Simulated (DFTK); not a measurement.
Runs of DFTK 0.8.2 on CaF2 (Fluorite). Symmetry: Fm-3m, No. 225, cubic system. The conventional cell has a = 5.462 Å, b = 5.462 Å, c = 5.462 Å, α = 90.00°, β = 90.00°, γ = 90.00°. Ca (site symmetry m-3m) has 8 F at 2.37 Å as nearest neighbours. Around F (site symmetry -43m) lie 4 Ca at 2.37 Å. 

| task | level | potentials or basis | cell | k mesh | cutoff (eV) | kinetic blow-up at the cutoff (BlowupCHV) | most ionic steps | gradient tolerance | gap on the mesh (eV) | pressure (GPa) | V0 of scaled cells (Å³/atom) | B0 (GPa) |
| --- | --- | --- | --- | --- | --- | --- | --- | --- | --- | --- | --- | --- |
| single point | PBE | dojo.nc.sr.pbe.v0_4_1.standard.upf (PBE) | as given | 8 × 8 × 8 | 1143 | - | - | - | 7.33 | 1.9 | - | - |
| single point | PBEsol | dojo.nc.sr.pbesol.v0_4_1.standard.upf (PBEsol) | atoms moved at random, drawn with an rms of 0.05 Å | 8 × 8 × 8 | 1143 | - | - | - | 7.12 | -1.8 | - | - |
| equation of state | PBEsol | dojo.nc.sr.pbesol.v0_4_1.standard.upf (PBEsol) | as given | 8 × 8 × 8 | 1143 | - | - | - | - | - | 13.23 | 87 |
| equation of state | PBE | dojo.nc.sr.pbe.v0_4_1.standard.upf (PBE) | as given | 8 × 8 × 8 | 1143 | - | - | - | - | - | 13.90 | 78 |
| band structure | PBE | SG15 1.2 (PBE) | as given | 8 × 8 × 8 | 1225 | - | - | - | 7.33 | (a) | - | - |
| relaxation of cell and atoms | PBE | dojo.nc.sr.pbe.v0_4_1.standard.upf (PBE) | relaxed to 10 GPa | 5 × 5 × 5 | 1306 | yes | 30 | 0.0002 Ha/bohr | 7.89 | 9.9 | - | - |
| relaxation of cell and atoms | PBE | dojo.nc.sr.pbe.v0_4_1.standard.upf (PBE) | relaxed to 5 GPa | 5 × 5 × 5 | 1306 | yes | 30 | 0.0002 Ha/bohr | (b) | 5.0 | - | - |
| band structure | PBE | dojo.nc.sr.pbe.v0_5.stringent.upf (PBE) | as given | 8 × 8 × 8 | 1143 | - | - | - | 7.33 | 1.9 | - | - |

Alike in all rows: no spin polarisation; smearing fermi-dirac 0.05 eV.

Q: Estimate the missing entries.

A: (a) 2.0; (b) 7.60.

Caveats: an odd mesh through Γ misses points on the zone boundary, where band edges often lie (some runs).

Wall-clock times with 3 atoms in the input: PBE single point, 1.9 min; PBE band structure (2 runs), 2.2 to 2.3 min each; PBE cell relaxation (2 runs), 3.7 min each; PBEsol equation of state, 12 min; PBE equation of state, 12 min; PBEsol single point, 30 min. They ran on one thread of Intel Xeon 6975P-C (Granite Rapids) or Intel Xeon Platinum 8488C (Sapphire Rapids). Launch command: `julia --threads=1 run.jl`. Each time covers all that its run computed. The hosts were shared, so the times are rough.
